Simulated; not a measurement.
## Calculated S-33 NMR of the central transition for Sc2ZnS4

Cell: a computed structure from the Materials Project (it need not be an observed phase), taken as it stands.

Space group Fd-3m:1 (No. 227); a = 10.5004 Å.

| site | Wyckoff | site symmetry | x | y | z |
| --- | --- | --- | --- | --- | --- |
| Sc | 16c | .-3m | 0.6250 | 0.3750 | 0.8750 |
| Zn | 8b | -43m | 0.2500 | 0.2500 | 0.7500 |
| S | 32e | .3m | 0.3794 | 0.6206 | 0.1206 |

One atom of each set is listed; the run and its k-mesh use a cell of 14 atoms with edges of 7.42, 7.42, 7.42 Å.

The numbers come from a DFT calculation (PBE, plane waves and PAW, scalar-relativistic, 420 eV cutoff, Γ-centred 5×5×5 k-points, Fermi–Dirac smearing 0.02 eV).

S-33 has I = 3/2 and Q = -69.40 mb (Pyykkö 2018); at 21.1 T its Larmor frequency is ν₀ = 69.0 MHz. Only the quadrupole interaction is simulated: positions count from each site's isotropic chemical shift, and shift anisotropy, dipolar and J coupling are left out.

Question: Simulate the second-order pattern (static powder, Gaussian broadening 10 kHz) of site S (1 Zn at 2.35 Å, 3 Sc at 2.58 Å).

Answer: The calculation gives C_Q = -9.87 MHz and η = 0.00, so ν_Q = 4.93 MHz and the centre of gravity lies at -511 ppm (-35.3 kHz).

offset (kHz), height and a bar:
```
   -129.5          1 
   -124.2         17 #####
   -118.9         70 #####################
   -113.6        100 ##############################
   -108.2         78 #######################
   -102.9         59 ##################
    -97.6         50 ###############
    -92.3         44 #############
    -86.9         41 ############
    -81.6         38 ###########
    -76.3         36 ###########
    -71.0         34 ##########
    -65.6         33 ##########
    -60.3         32 #########
    -55.0         31 #########
    -49.7         30 #########
    -44.3         30 #########
    -39.0         29 #########
    -33.7         29 ########
    -28.4         29 ########
    -23.0         28 ########
    -17.7         28 ########
    -12.4         28 ########
     -7.1         28 ########
     -1.7         26 ########
      3.6         23 #######
      8.9         23 #######
     14.2         23 #######
     19.6         24 #######
     24.9         25 #######
     30.2         27 ########
     35.5         29 ########
     40.9         31 #########
     46.2         35 ##########
     51.5         41 ############
     56.8         55 ################
     62.2         71 #####################
     67.5         50 ###############
     72.8         12 ###
     78.1          1
```

An axis of threefold or higher order runs through S, so V_zz lies along it and η is zero.

Run time: the run behind this (14 atoms in its input) took 11 s (wall time) on one thread of Intel Xeon 6975P-C (Granite Rapids). The command was `dft run input.yaml --threads 1 --pin off --max-ram 2560MiB --backend cpu --events-out ev --progress --plain --runs-dir out`. The host was shared, and the program was a development build.
